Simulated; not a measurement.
BiTe: symmetry broken, then relaxed

Theory: DFT PBEsol, scalar-relativistic, plane waves, PAW. The runs took a 420 eV cutoff, a Γ-centred 8×8×6 mesh and Gaussian smearing (0.15 eV). Spin–orbit coupling is left out, which can shift energies with elements as heavy as these. No spin polarisation. Energies are free energies at this smearing, counted from the undisturbed cell; pressure is positive in compression.

Reference structure (relaxed at this level; it needn't be the usual structure):

```yaml
crystal:
  lattice:
    - [0.00000, -3.19715, -3.19715]
    - [0.00000, 3.19715, -3.19715]
    - [6.39431, 0.00000, 0.00000]
  atoms:
    - { symbol: Bi, position: [0.50000, 0.50000, 0.50000] }
    - { symbol: Bi, position: [0.00000, 0.00000, 0.00000] }
    - { symbol: Te, position: [0.50000, 0.50000, 0.00000] }
    - { symbol: Te, position: [0.00000, 0.00000, 0.50000] }
```

The atoms are displaced (Å, in the unstrained cell):

```tsv
atom	ux	uy	uz
Bi1	-0.004	-0.008	0.014
Bi2	-0.020	-0.020	-0.009
Te3	0.012	0.011	-0.004
Te4	0.012	0.018	-0.002
```

The atoms are then relaxed in that fixed cell.

Question: Does the relaxation return to the undisturbed structure?

Answer: No. It ends 1.2 meV/atom below it, nearly level but in another symmetry or volume. The disturbance itself cost 1.2 meV/atom. The final space group reads Pmmn (tolerance 0.05 Å) and the volume changes by 0.00 %.

Final structure:

```
Bi Te
1.0
     0.00000   -3.19715   -3.19715
     0.00000    3.19715   -3.19715
     6.39431    0.00000    0.00000
Bi Te
2 2
Direct
  0.50129 0.51882 0.50006
  0.99870 0.98119 0.99994
  0.49806 0.46641 0.00007
  0.00195 0.03359 0.49993
```

The relaxation, step by step (energy from the first step):

```csv
step,ΔE (meV/atom),largest force component (eV/Å),pressure (GPa)
1,0.0,0.102,n/a
2,-1.2,0.009,n/a
3,-1.2,0.008,n/a
4,-1.3,0.004,n/a
5,-1.3,0.008,n/a
6,-1.3,0.012,n/a
7,-1.3,0.017,n/a
8,-1.4,0.023,n/a
9,-1.5,0.030,n/a
10,-1.7,0.033,n/a
11,-1.9,0.036,n/a
12,2.3,0.179,n/a
13,-2.4,0.008,n/a
```

Frames along the relaxation (Å, eV/Å):

```xyz
4
Lattice="0.000 -3.197 -3.197 0.000 3.197 -3.197 6.394 0.000 0.000" Properties=species:S:1:pos:R:3:forces:R:3 pbc="T T T" step=1
Bi    3.193   -0.008   -3.183    0.048    0.081   -0.045
Bi   -0.020   -0.020   -0.009    0.098    0.102    0.008
Te    0.012    0.011   -3.201   -0.061   -0.098    0.003
Te    3.209    0.018   -0.002   -0.085   -0.084    0.033
4
Lattice="0.000 -3.197 -3.197 0.000 3.197 -3.197 6.394 0.000 0.000" Properties=species:S:1:pos:R:3:forces:R:3 pbc="T T T" step=2
Bi    3.196    0.003   -3.200    0.000   -0.008    0.000
Bi    0.002   -0.001    0.002   -0.002   -0.005    0.003
Te   -0.003   -0.003   -3.192    0.003    0.005    0.000
Te    3.199    0.001   -0.005   -0.001    0.008   -0.003
4
Lattice="0.000 -3.197 -3.197 0.000 3.197 -3.197 6.394 0.000 0.000" Properties=species:S:1:pos:R:3:forces:R:3 pbc="T T T" step=3
Bi    3.196    0.003   -3.200    0.000   -0.008    0.000
Bi    0.002   -0.001    0.002   -0.002   -0.005    0.003
Te   -0.003   -0.003   -3.192    0.003    0.005    0.000
Te    3.199    0.001   -0.005   -0.001    0.008   -0.003
4
Lattice="0.000 -3.197 -3.197 0.000 3.197 -3.197 6.394 0.000 0.000" Properties=species:S:1:pos:R:3:forces:R:3 pbc="T T T" step=4
Bi    3.197    0.002   -3.202   -0.001   -0.001    0.001
Bi    0.000   -0.002    0.004    0.001    0.000   -0.001
Te   -0.001   -0.003   -3.190    0.001   -0.001    0.003
Te    3.198    0.003   -0.007   -0.001    0.002   -0.004
4
Lattice="0.000 -3.197 -3.197 0.000 3.197 -3.197 6.394 0.000 0.000" Properties=species:S:1:pos:R:3:forces:R:3 pbc="T T T" step=5
Bi    3.198    0.003   -3.206   -0.001    0.002    0.004
Bi    0.000   -0.004    0.009    0.001    0.004   -0.005
Te    0.000   -0.004   -3.185    0.000   -0.006    0.008
Te    3.197    0.005   -0.013    0.000    0.000   -0.007
4
Lattice="0.000 -3.197 -3.197 0.000 3.197 -3.197 6.394 0.000 0.000" Properties=species:S:1:pos:R:3:forces:R:3 pbc="T T T" step=6
Bi    3.198    0.004   -3.210    0.000    0.003    0.006
Bi   -0.001   -0.005    0.013    0.001    0.006   -0.008
Te    0.001   -0.007   -3.179   -0.001   -0.008    0.012
Te    3.196    0.008   -0.019    0.000   -0.001   -0.010
4
Lattice="0.000 -3.197 -3.197 0.000 3.197 -3.197 6.394 0.000 0.000" Properties=species:S:1:pos:R:3:forces:R:3 pbc="T T T" step=7
Bi    3.198    0.006   -3.216    0.000    0.004    0.009
Bi   -0.001   -0.008    0.019    0.001    0.009   -0.011
Te    0.001   -0.010   -3.170   -0.001   -0.012    0.017
Te    3.196    0.012   -0.027    0.001   -0.001   -0.014
4
Lattice="0.000 -3.197 -3.197 0.000 3.197 -3.197 6.394 0.000 0.000" Properties=species:S:1:pos:R:3:forces:R:3 pbc="T T T" step=8
Bi    3.198    0.009   -3.224    0.000    0.005    0.012
Bi   -0.001   -0.012    0.027    0.002    0.013   -0.016
Te    0.002   -0.015   -3.158   -0.002   -0.018    0.023
Te    3.195    0.018   -0.039    0.001   -0.001   -0.020
4
Lattice="0.000 -3.197 -3.197 0.000 3.197 -3.197 6.394 0.000 0.000" Properties=species:S:1:pos:R:3:forces:R:3 pbc="T T T" step=9
Bi    3.199    0.014   -3.235   -0.001    0.007    0.016
Bi   -0.002   -0.018    0.038    0.002    0.018   -0.021
Te    0.003   -0.022   -3.142   -0.003   -0.024    0.030
Te    3.195    0.026   -0.055    0.001    0.000   -0.025
4
Lattice="0.000 -3.197 -3.197 0.000 3.197 -3.197 6.394 0.000 0.000" Properties=species:S:1:pos:R:3:forces:R:3 pbc="T T T" step=10
Bi    3.199    0.020   -3.247   -0.001    0.007    0.019
Bi   -0.002   -0.025    0.051    0.003    0.023   -0.025
Te    0.004   -0.032   -3.124   -0.004   -0.031    0.033
Te    3.194    0.037   -0.074    0.002    0.001   -0.027
4
Lattice="0.000 -3.197 -3.197 0.000 3.197 -3.197 6.394 0.000 0.000" Properties=species:S:1:pos:R:3:forces:R:3 pbc="T T T" step=11
Bi    3.199    0.028   -3.258   -0.001    0.006    0.019
Bi   -0.003   -0.033    0.062    0.003    0.027   -0.025
Te    0.004   -0.045   -3.106   -0.005   -0.036    0.031
Te    3.194    0.050   -0.093    0.002    0.003   -0.025
4
Lattice="0.000 -3.197 -3.197 0.000 3.197 -3.197 6.394 0.000 0.000" Properties=species:S:1:pos:R:3:forces:R:3 pbc="T T T" step=12
Bi    3.200    0.114   -3.325   -0.004   -0.003   -0.063
Bi   -0.002   -0.114    0.128    0.000    0.004    0.062
Te    0.002   -0.182   -2.967    0.001    0.078   -0.178
Te    3.195    0.183   -0.230    0.002   -0.079    0.179
4
Lattice="0.000 -3.197 -3.197 0.000 3.197 -3.197 6.394 0.000 0.000" Properties=species:S:1:pos:R:3:forces:R:3 pbc="T T T" step=13
Bi    3.198    0.056   -3.261    0.000    0.007   -0.007
Bi    0.000   -0.056    0.064    0.000   -0.008    0.007
Te    0.000   -0.101   -3.084    0.000   -0.002   -0.002
Te    3.197    0.101   -0.114    0.000    0.002    0.002
```

Wall time of the runs with 4 atoms in the input, where recorded: PBEsol single point (2 runs), 15 to 54 s each on 1 to 2 threads; PBEsol relaxation, 7.8 min on 2 threads. They ran on AMD EPYC 7R43 (Zen 3) or Intel Xeon Platinum 8259CL (Skylake/Cascade Lake). Launch command of the longest: `dft run input.yaml --threads 2 --pin off --max-ram 5120MiB --backend cpu --events-out ev --progress --plain --runs-dir out`. This isn't a like-for-like benchmark. The hosts were shared with other jobs. The program was a development build.
